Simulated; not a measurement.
**What moves the field gradients of TeF6?**

Cell of run 1: a computed structure from the Materials Project (it need not be an observed phase), taken as it stands.

Space group Pnma (No. 62); a = 9.4666, b = 8.5763, c = 4.9782 Å.

```
site  Wyckoff  site symmetry       x       y       z
  Te       4c            .m.  0.6274  0.7500  0.5930
  F5       8d              1  0.2626  0.4010  0.5632
  F9       4c            .m.  0.0106  0.7500  0.2015
 F13       4c            .m.  0.2434  0.7500  0.6109
 F17       8d              1  0.0181  0.9015  0.7499
```

One atom of each set is listed.

All runs are DFT with the program (plane waves and PAW, scalar-relativistic unless spin–orbit coupling is named, Γ-centred meshes, Fermi–Dirac smearing where given) in this cell.

Run 1: PBE, atoms as given; 420 eV, 3×3×4 k-points, smearing 0.02 eV.
Run 2: r2SCAN, atoms as given; 500 eV, 3×3×4 k-points, smearing 0.02 eV.
Run 3: PBE with spin–orbit coupling, atoms as given; 420 eV, 3×3×4 k-points, smearing 0.02 eV.

```tsv
run	Te V_zz (η)	F5 V_zz (η)	F9 V_zz (η)	F13 V_zz (η)	F17 V_zz (η)
1	0.30 (0.21)	20.2 (0.01)	20.2 (0.01)	20.1 (0.02)	20.1 (0.01)
2	?	?	?	?	?
3	0.30 (0.22)	20.3 (0.01)	20.2 (0.01)	20.1 (0.02)	20.2 (0.01)
```

V_zz in 10²¹ V/m².

Q: Estimate the row of run 2.

A: Te: 0.35 (0.17); F5: 20.4 (0.01); F9: 20.4 (0.01); F13: 20.2 (0.02); F17: 20.3 (0.01). It lies nearest to run 3, from whose tensors on these sites it differs by 0.18 at most (largest principal value of the difference, on F5). Taken one at a time, the functional (r2SCAN with its higher cutoff) moves the tensors on these sites by up to 0.22 (largest principal value of the change, on F5), spin–orbit coupling by 0.04 (F9).

In runs 1, 3 the atoms aren't at the calculated equilibrium (largest force 0.71, 0.72 eV/Å). The cell isn't the equilibrium one in runs 1, 3 (calculated pressure 6, 6 GPa), and the entry's cell may itself be off.

Cost: 3 timed runs behind this (inputs of 28 atoms) needed 87 s to 12 min of wall time each, on one thread of AMD EPYC 7R43 (Zen 3). Launch command: `dft run input.yaml --threads 1 --pin off --max-ram 3072MiB --backend cpu --events-out ev --progress --plain --runs-dir out`. The hosts were shared with other jobs. The program was a development build.
